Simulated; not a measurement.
# Ti2C: tests of the settings

An exercise on one series of results from a longer session: the logs are not shown, and one member is left open.

Program: an electronic-structure code. Level of theory: DFT r2SCAN, scalar-relativistic, plane waves, PAW for the base; runs at other levels say so in their headings and inputs. These are calculated values, not measurements.

1 further run of the same task is left out (set aside as unsound or not needed). Runs told in other sessions of the task aren't counted.

## Starting point

It takes space group R-3m (No. 166, trigonal). Conventional cell: a = 3.081 Å, b = 3.081 Å, c = 14.441 Å, α = 90.00°, β = 90.00°, γ = 120.00°. Ti (site symmetry 3m) is surrounded by 3 C at 2.11 Å. Around C (site symmetry -3m) lie 6 Ti at 2.11 Å.

As a file:

```xyz
3
Lattice="1.5407 0.8895 4.8138 -1.5407 0.8895 4.8138 0.0000 -1.7790 4.8138" Properties=species:S:1:pos:R:3 pbc="T T T"
Ti    0.0000    0.0000    3.5453
Ti    0.0000    0.0000   10.8960
C     0.0000    0.0000    7.2207
```

The structure comes from the Materials Project (structure only); it is used as listed.

## The base run, which the others are set against

File input.yaml:

```yaml
crystal:
  lattice:
    - [1.540698181, 0.8895225095, 4.8137698526]
    - [-1.540698181, 0.8895225095, 4.8137698526]
    - [0.0, -1.779045019, 4.8137698526]
  atoms:
    - { symbol: Ti, position: [0.24549783, 0.24549783, 0.24549783] }
    - { symbol: Ti, position: [0.75450217, 0.75450217, 0.75450217] }
    - { symbol: C, position: [0.5, 0.5, 0.5] }
basis:
  ecutwfc: 500
kpoints:
  mp_grid: { grid: [18, 18, 18] }
hamiltonian:
  xc: r2scan
scf:
  occupations: { method: gaussian, width: 0.1 }
output:
  forces: true
  stress: true
  eigenvalues: true
  populations: true
  write_density: true
  write_potential: true
  elf: true
  volumetric_format: npy
```

It was run beforehand and gave: -1754.2125 eV/atom at zero smearing, pressure -0.50 GPa, largest force 0.084 eV/Å, no gap on the mesh, in 7 SCF cycles and 63 s.

Set-up of the first run:

File input.yaml:

```yaml
crystal:
  lattice:
    - [1.540698181, 0.8895225095, 4.8137698526]
    - [-1.540698181, 0.8895225095, 4.8137698526]
    - [0.0, -1.779045019, 4.8137698526]
  atoms:
    - { symbol: Ti, position: [0.24549783, 0.24549783, 0.24549783] }
    - { symbol: Ti, position: [0.75450217, 0.75450217, 0.75450217] }
    - { symbol: C, position: [0.5, 0.5, 0.5] }
basis:
  ecutwfc: 420
kpoints:
  mp_grid: { grid: [18, 18, 18] }
hamiltonian:
  xc: lda
scf:
  occupations: { method: gaussian, width: 0.1 }
output:
  forces: true
  stress: true
  eigenvalues: true
relax:
  adjacent_minimum: "off"
  f_tol: 0.01
  max_steps: 60
  cell: { stress_tol: 0.05 }
```

The run is started by

```console
$ dft run input.yaml --threads 1 --pin off --max-ram 2560MiB --backend cpu --events-out ev --progress --plain --runs-dir out
```

Steps of the session up to this table: Relaxing with functional LDA; Relaxing with functional PBEsol; Relaxation, functional: PBE; Relaxation, functional: r2SCAN.

One table of the session follows, with a row left open; its other results are not shown here.

It belongs to the step «What the functional of a full relaxation changes». 

| functional | a (Å) | c (Å) | volume (Å³/atom) |
| --- | --- | --- | --- |
| LDA | 3.027 | 14.165 | 12.49 |
| PBEsol | 3.053 | 14.318 | 12.84 |
| PBE | ? | ? | ? |
| r2SCAN | 3.078 | 14.463 | 13.18 |

Q: Estimate the row for PBE from the others.

**Answer.** a (Å): 3.084; c (Å): 14.482; volume (Å³/atom): 13.25. In the column «a (Å)» it is the highest.

Wall-clock times with 3 atoms in the input, where recorded: r2SCAN single point, 70 s; PBE cell relaxation, 1.7 min; PBEsol cell relaxation, 2 min; r2SCAN cell relaxation, 2.5 min; LDA cell relaxation, 2.6 min. They ran on one thread of Arm Neoverse V1 or Arm Neoverse V2. The times give a sense of scale, and aren't a controlled comparison. The hosts were shared with other jobs. The program was a development build.
